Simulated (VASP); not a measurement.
Wanted: the native input for a VASP 6.6.1 run.

```
Task                   : single point
Functional             : PBEsol
Potentials or basis    : VASP PAW PBE potentials, release 64 (Ba_sv, O)
Cutoff                 : 520 eV
k mesh                 : 6 × 6 × 6
Occupations            : gaussian, width 0.1 eV
Spin                   : no spin polarisation
Dipole correction      : no
Further INCAR settings : ALGO = Normal; EDIFF = 1e-06; NBANDS = 18
```

The structure of BaO2 lies in POSCAR:

```
BaO2
1.0
   -1.9008000000      1.9008000000      3.3893000000
    1.9008000000     -1.9008000000      3.3893000000
    1.9008000000      1.9008000000     -3.3893000000
Ba O
1 2
Direct
    0.0000000000      0.0000000000      0.0000000000
    0.3907000000      0.3907000000      0.0000000000
    0.6093000000      0.6093000000      0.0000000000
```

These files were run (other wordings do the same):

INCAR

```
PREC = Accurate
ENCUT = 520
EDIFF = 1E-6
ISMEAR = 0
SIGMA = 0.1
LREAL = False
LASPH = True
NELM = 100
ALGO = Normal
ISIF = 2
LWAVE = False
LCHARG = False
GGA = PS
NBANDS = 18
```

KPOINTS

```
regular mesh
0
Gamma
  6 6 6
```

Potentials or basis: VASP PAW PBE potentials, release 64 (Ba_sv, O).

Run with:

```sh
$ cat potpaw_PBE.64/Ba_sv/POTCAR potpaw_PBE.64/O/POTCAR > POTCAR
$ mpirun -np 1 vasp_std > vasp.out
```

It gave:

The pressure is 0.5 GPa and the largest force is 0.033 eV/Å. The band gap on the k mesh is 1.99 eV, direct.

Caveat: the PAW data sets were made with another functional, which shifts forces and pressure a little; spin-orbit coupling is left out, which moves the levels of the heavy elements.

It took 25 s on 1 thread of AMD EPYC 7R13 Processor (Zen 3), with other jobs on the host, peak memory 0.16 GiB.
